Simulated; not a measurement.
A run of the program is set up as follows.

File input.yaml:

```yaml
crystal:
  lattice:
    - [2.671606, 0.0, 0.0]
    - [0.0, 2.671606, 0.0]
    - [0.0, 0.0, 2.131882]
  atoms:
    - { symbol: O, position: [0.5, 0.5, 0.5] }
    - { symbol: Li, position: [0.0, 0.0, 0.0] }
kpoints:
  mp_grid: { grid: [10, 10, 12] }
scf:
  occupations: { method: gaussian, width: 0.02 }
hamiltonian:
  xc: pbe
  pseudopotentials: { kind: all_electron, lapw: { basis_error: 0.001 } }
output:
  forces: true
  stress: true
  eigenvalues: true
```

Potentials or basis: all-electron LAPW, scalar-relativistic.

Command:

```sh
$ dft run input.yaml --threads 1 --pin off --max-ram 3072MiB --backend cpu --events-out ev --progress --plain --runs-dir out
```

Q: What does it give for the pressure?

A: -1.6 GPa.

Q: Predict the band gap on the k mesh.

A: None (metal or under the smearing width).

Stress tensor (GPa, compression positive):
```
 0.12  0.00  0.00
 0.00  0.12  0.00
 0.00  0.00 -4.94
```

Caveat: an odd number of electrons without spin polarisation forces a metal; a magnetic or distorted state may lie lower.

Run time: the PBE single point behind this (2 atoms in its input) took 8.3 s on one thread of Intel Xeon at 2.7 GHz, with a peak memory of 0.34 GiB. The host was shared, so the time is rough. The program was a development build.
